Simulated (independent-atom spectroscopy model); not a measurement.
Simulated ion backscattering from a thin film (Rutherford cross sections with L'Ecuyer screening, mean atomic weights, no energy loss or resonances); ideal resolution, and atoms about as light as the ion give no peak. Conditions: 2 MeV ⁷Li ions, scattering angle 120°.

Question: Which composition gives this spectrum?

```
energy (keV)  relative intensity
         481                 4.9
        1605                56.4
        1716               100.0
```

In this model the signal per atom, relative to the largest, is 0.0162 for the peak at 481, 0.564 for the peak at 1605, 1.00 for the peak at 1716.

A. BaMoO₄
B. Ba₂Mo₂O₃
C. BaMoO₃
D. Ba₃MoO₆

Answer: C. Assignments: 481 O, 1605 Mo, 1716 Ba. Intensity over signal per atom gives O 4.9/0.0162 ≈ 300, Mo 56.4/0.564 ≈ 100, Ba 100.0/1.00 ≈ 100, in the ratio 3 : 1 : 1.
